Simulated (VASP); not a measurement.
Input of a VASP 6.6.1 run:

File INCAR:

```
  PREC = Accurate
  ENCUT = 520
  EDIFF = 1E-7
  ISMEAR = -1
  SIGMA = 0.05
  LREAL = False
  LASPH = True
  NELM = 80
  ALGO = Fast
  ISIF = 2
  LWAVE = False
  LCHARG = False
  LDIPOL = True
  IDIPOL = 3
  DIPOL = 0.5 0.5 0.500
  GGA = PE
  EFIELD = -0.1
  LVHAR = True
  LVACPOTAV = True
```

File KPOINTS:

```
Automatic mesh
0
Gamma
  9 9 1
```

Contents of POSCAR:

```
Ta2InS4
1.0
    3.3157507391      0.0000000000      0.0000000000
   -1.6578753696      2.8715243727      0.0000000000
    0.0000000000      0.0000000000     26.9367971823
S Ta In
4 2 1
Direct
    0.6666666700      0.3333333400      0.2784295382
    0.6666666700      0.3333333400      0.3937510069
    0.6666666700      0.3333333400      0.6062489931
    0.6666666700      0.3333333400      0.7215704618
    0.0000000000      0.0000000000      0.3360902725
    0.0000000000      0.0000000000      0.6639097275
    0.6666666700      0.3333333400      0.5000000000
```

Potentials or basis: VASP PAW PBE potentials, release 64 (S, Ta_pv, In_d).

The run is started by

```sh
$ cat potpaw_PBE.64/S/POTCAR potpaw_PBE.64/Ta_pv/POTCAR potpaw_PBE.64/In_d/POTCAR > POTCAR
$ mpirun -np 1 vasp_std > vasp.out
```

Q: Estimate the work function of the upper face.

A: 6.17 eV.

Q: What does it give for the work function of the lower face?

A: 5.32 eV.

Q: Predict the band gap on the k mesh.

A: None (metal or under the smearing width).

Forces on the atoms (eV/Å):
```
S    0.000  0.000 -0.048
S    0.000  0.000  0.238
S    0.000  0.000 -0.249
S    0.000  0.000  0.034
Ta   0.000  0.000 -0.289
Ta   0.000  0.000  0.314
In   0.000  0.000  0.001
```

The run has no spin-orbit coupling, so splittings on Ta are missing.

Run time: the VASP run behind this took 5.9 min of wall time on one MPI rank of Intel Xeon 6975P-C (Granite Rapids). The host was shared with other jobs.
